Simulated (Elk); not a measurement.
**Deep levels in TiH2**

```
CELL_PARAMETERS angstrom
0.00000 2.21580 2.21580
2.21580 0.00000 2.21580
2.21580 2.21580 0.00000
ATOMIC_POSITIONS crystal
Ti 0.00000 0.00000 0.00000
H 0.25000 0.25000 0.25000
H 0.75000 0.75000 0.75000
```

Atom numbers follow the list: Ti1, H2, H3.

The cell comes from COD entry 1532053, which wasn't checked; take it as a given geometry.

All numbers below come from DFT, PBE, all-electron APW+lo, Dirac cores, scalar-relativistic bands in Elk 11.2.3 with local patches.

Sampling and basis: a Γ-centred 11×11×11 k mesh, Fermi–Dirac smearing of 0.0816 eV, R·Kmax = 8 on the mean sphere radius, lmax = 10, no spin polarisation; no run of a second program bears this one out, and levels, gaps and moments can depend on Elk's basis and start.

Levels are Kohn–Sham eigenvalues in eV below the Fermi level. Cores are solved by the Dirac equation on point nuclei, without Breit or QED terms; the bands are scalar-relativistic. These are initial-state values: measured binding energies are usually larger (except deep s levels of the heaviest atoms), while splittings and shifts carry over better.

(1) List the core levels of Ti1.

(2) What are the spin–orbit splittings of the core shells of Ti1?

## Answers

(1) 1s 4862.7, 2s 531.53, 2p1/2 442.69, 2p3/2 436.92.

(2) 2p 5.8 eV.

Time and hardware: the Elk run behind this (3 atoms in its input) took 70 s of wall time on one thread (processor not recorded).
